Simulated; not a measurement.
Space group I4/mcm (No. 140). a = 6.725 Å, b = 6.725 Å, c = 5.809 Å, α = 90.00°, β = 90.00°, γ = 90.00°
```json
{"atom": "Ti", "site": "4a", "symmetry": "422", "x": "0.0000", "y": "0.0000", "z": "0.2500"}
{"atom": "Sb", "site": "8h", "symmetry": "m.2m", "x": "0.1526", "y": "0.6526", "z": "0.0000"}
```

Equation of state of this TiSb2 structure (not necessarily the ground state), with shape and atoms relaxed at each volume where symmetry leaves them free. It has no gap at any of these volumes. Theory: DFT PBE, scalar-relativistic, plane waves, PAW.

Settings: cutoff 420 eV, Γ-centred mesh 8×8×8 on the computed 6-atom cell, Gaussian smearing of 0.10 eV; no spin polarisation.

```
V (Å³/atom) E − E(largest V) (meV/atom) P (GPa)
     19.266                        58.95    15.01
     19.923                         7.47    10.27
     20.580                       -26.14     6.26
     21.237                       -44.63     2.86
     21.893                       -50.33    -0.01
     22.550                       -45.20    -2.43
     23.207                       -30.91    -4.48
     24.083                         0.00    -6.73
```

Problem. Fit a third-order Birch–Murnaghan equation to E(V).

Solution. V0 = 21.89 Å³/atom, B0 = 88 GPa, B0' = 4.5.

Spin-orbit coupling is left out, which matters for the bands of heavy elements.

Cost: 8 runs of about 10 core-minutes in all, on Arm Neoverse V2 (shared hosts).